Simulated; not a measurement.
A first try at the Heisenberg exchange couplings of FeNi, space group R-3m, using the DFT code, driven from Python.

The script reads `feni.cif`:
```cif
data_FeNi
_cell_length_a 4.379540
_cell_length_b 4.379540
_cell_length_c 4.379540
_cell_angle_alpha 33.38430
_cell_angle_beta 33.38430
_cell_angle_gamma 33.38430
_symmetry_space_group_name_H-M 'P 1'
_symmetry_Int_Tables_number 1
loop_
_symmetry_equiv_pos_as_xyz
'x, y, z'
loop_
_atom_site_label
_atom_site_type_symbol
_atom_site_fract_x
_atom_site_fract_y
_atom_site_fract_z
Fe1 Fe    0.000000    0.000000    0.000000
Ni2 Ni    0.500000    0.500000    0.500000
```

`feni_jij.py`:
```python
"""Heisenberg exchange couplings of FeNi."""

import dft as az
from ase.io import read
import numpy as np


def main() -> None:
    atoms = read("feni.cif")
    structure = az.Crystal.from_ase(atoms).moments(Fe=2.4, Ni=1.0)

    calc = (
        structure.calculation()
        .kpoints(10)
        .functional(az.Functional.PBESOL)
        .spin(az.SpinTreatment.COLLINEAR)
        .basis(550)
        .occupations("fixed")
        .scf(max_iterations=60)
        .eigenstates(nscf_kmesh=(9, 9, 9))
        .exchange_couplings(magnetic=["Fe"])
    )
    couplings = calc.run(threads=1, backend="cpu").exchange_couplings().to_plain()
    for atom in couplings["atoms"]:
        print(atom["site"]["symbol"], atom["role"], "moment", round(atom["moment_mub"], 3), "muB")
    shells = {}
    for pair in couplings["pairs"]:
        key = (pair["site"], pair["partner"], round(float(np.linalg.norm(pair["displacement_ang"])), 2))
        shells.setdefault(key, []).append(1000 * pair["coupling_ev"])
    print("site partner distance (A)  count  mean J (meV)")
    for (i, j, d), values in sorted(shells.items(), key=lambda item: item[0][2])[:10]:
        print(f"{i:4d} {j:7d} {d:12.2f} {len(values):6d} {np.mean(values):13.3f}")
    print("mean-field order:", couplings["mean_field_order"])


if __name__ == "__main__":
    main()
```

```console
$ python feni_jij.py
Traceback (most recent call last):
  File "feni_jij.py", line 37, in <module>
    main()
    ~~~~^^
  File "feni_jij.py", line 23, in main
    couplings = calc.run(threads=1, backend="cpu").exchange_couplings().to_plain()
                ~~~~~~~~^^^^^^^^^^^^^^^^^^^^^^^^^^
  ...
dft.RefusalError: inconsistent input (scf.occupations.method, magnetization): a σ = 0 step fill (method: fixed, or a smearing width below the step floor) with no hard lock on the total moment puts the same N_el/2 bands in each spin channel, which gives a total moment of zero, but the starting moments sum to +3.4000 μB; make the starting moments (crystal.atoms[].spin / magnetization.per_species / magnetization.initial_magnetization) sum to zero, or set magnetization.spin_locking.lock_magnetization: hard with an even integer magnetization.initial_magnetization, or use a smearing method with a finite width, such as fermi_dirac
```
(Library frames cut from the traceback.)

Find the fault and give the corrected script.

The fault: fixed occupations, though the bands overlap at this level of theory. The correction:

```diff
--- before
+++ after
@@ -17,3 +17,3 @@
         .basis(550)
-        .occupations("fixed")
+        .occupations(az.OccupationsMethod.COLD, width=0.15)
         .scf(max_iterations=60)
```

The mended script runs so:

```console
$ python feni_jij.py
Fe magnetic moment 2.632 muB
Ni relaxed moment 0.511 muB
site partner distance (A)  count  mean J (meV)
   0       0         2.52      6        17.508
   0       0         4.36      6        -9.490
   0       0         4.38      6         3.254
   0       0         5.03      6         5.153
   0       0         5.05      6        -2.062
   0       0         5.64     12         2.056
   0       0         6.66     12         0.398
   0       0         6.67     12        -0.461
   0       0         7.13      6         0.455
   0       0         7.55      6         0.874
mean-field order: {'temperature_k': 936.7939617593206, 'q_frac': [0.0, 0.0, 0.0]}
```

Notes:
- The magnetic order follows from the starting moments and needn't be the lowest.
- For a metal this k-point mesh is coarse: on a finer one energies can move by several to tens of meV an atom and pressures by half a GPa or more, differences at one mesh by less.
- The structure comes from a database of computed cells and needn't be a stable or known phase.
- Couplings oscillate with the k-mesh and hold for small turns from this magnetic state; mean-field temperatures overestimate ordering, and where the couplings favour a wavevector other than zero the state started from isn't the stable order.
- Timing: 2.2 min on 1 thread of Arm Neoverse V2 (shared host), peak memory 0.95 GiB.

(Lines on the test bed's own set-up are left out of the output.)
